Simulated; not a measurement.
## ThS2: gradients before and after relaxing the atoms

Start: an entry of the Crystallography Open Database (COD), atoms as given.

Space group Pnma (No. 62); a = 7.2630, b = 4.2670, c = 8.6170 Å.

```
site  Wyckoff  site symmetry       x       y       z
  Th       4c            .m.  0.7500  0.7500  0.1250
  S5       4c            .m.  0.1500  0.7500  0.0680
  S9       4c            .m.  0.5350  0.7500  0.8200
```

One atom of each set is listed.

All values are calculated (DFT, PBE, plane waves and PAW, scalar-relativistic, 420 eV cutoff, Γ-centred 4×7×4 k-points, Fermi–Dirac smearing 0.02 eV), not measured.

The largest force at the start is 0.55 eV/Å. Relaxing the ions at fixed cell moves them by 0.134 Å at most (atom 9, S) and 0.096 Å rms.

```csv
site,moved (Å),first shell before,first shell after,V_zz before (10²¹ V/m²),η before
Th,0.058,9 S at 2.74–3.13 Å,9 S at 2.80–3.26 Å,-22.2,0.95
S5,0.080,4 Th at 2.74–2.95 Å,4 Th at 2.80–2.86 Å,2.48,0.36
S9,0.134,5 Th at 3.01–3.13 Å,5 Th at 2.93–3.26 Å,-3.11,0.14
```

Problem. What are V_zz and η after the relaxation?

Solution. 

| site | V_zz after | η after | change of V_zz |
| --- | --- | --- | --- |
| Th | -18.94 | 0.53 | +3.29 |
| S5 | 2.17 | 0.34 | -0.31 |
| S9 | -2.74 | 0.12 | +0.37 |

The largest change of V_zz is on Th, from -22.2 to -18.94. In per cent, |V_zz| changes by -15 on Th, -12 on S (all sites that start above 0.5). Where |V_zz| stays above 0.1 and the axes keep their order, η moves most on Th, from 0.95 to 0.53. On S9 V_xx and V_yy change places (or their axes turn by over 50°), so the two values of η hide a larger change.

Spin–orbit coupling is left out, which shifts gradients on Th by tens of per cent.

Run times: of two timed runs behind this (inputs of 12 atoms), the shorter took 45 s of wall time and the longer 2.2 min, on one thread of AMD EPYC 7R43 (Zen 3). Launch command: `dft run input.yaml --threads 1 --pin off --max-ram 3072MiB --backend cpu --events-out ev --progress --plain --runs-dir out`. The hosts were shared, so the times are rough. The program was a development build.
